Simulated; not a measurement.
Relaxed bulk KCl:

```
K Cl
1.0
     0.00000    3.14649    3.14649
     3.14649    0.00000    3.14649
     3.14649    3.14649    0.00000
K Cl
1 1
Direct
  0.00000 0.00000 0.00000
  0.50000 0.50000 0.50000
```

Miller indices refer to the conventional cell of Fm-3m (No. 225), a = 6.293 Å, b = 6.293 Å, c = 6.293 Å, α = 90.00°, β = 90.00°, γ = 90.00°. The bulk's gap is 5.83 eV.

Level of theory: DFT r2SCAN, scalar-relativistic, plane waves, PAW. Cutoff 500 eV, Gaussian smearing of 0.05 eV, no spin polarisation. A dipole correction acts along the normal.

The slab isn't stoichiometric, so its surface energy depends on the chemical potentials; it is given with the excess atoms taken from the element's standard state, a limit at which the compound may itself be unstable, so the figure can be too low. This cut of an insulator is polar or leaves open shells, so the slab is metallic here; real surfaces compensate by reconstruction or adsorbates.

A relaxed slab with low-index faces, about a nanometre thick, has these properties:

| Item | Value |
| --- | --- |
| Surface energy with the excess atoms taken from the elements | 0.79 J/m² |
| Gap of the slab on the mesh | none (metal or semimetal) |
| Work function | 8.90 eV |

(1) Which low-index plane was cut, and which atoms end it?

Spin polarisation was left out, and a magnetic state may lie lower.

## Answers

(1) The (111) plane, with Cl in the top plane and Cl in the bottom one as cut, before relaxation. The planes from bottom to top: Cl, K, Cl, K, Cl, K, Cl, K, Cl.

Cost: 6 of the runs behind this took 3.4 s to 4.1 min of wall time each (median 25 s), on one thread of Intel Xeon Platinum 8488C (Sapphire Rapids), where recorded. Of these: r2SCAN cell relaxation (2 atoms), 8.2 s; r2SCAN single point (2 runs, 2 to 9 atoms), 3.4 to 70 s each; r2SCAN relaxation (9 atoms), 4.1 min. The times give a sense of scale, and aren't a controlled comparison. Some hosts were shared, and the program was a development build.
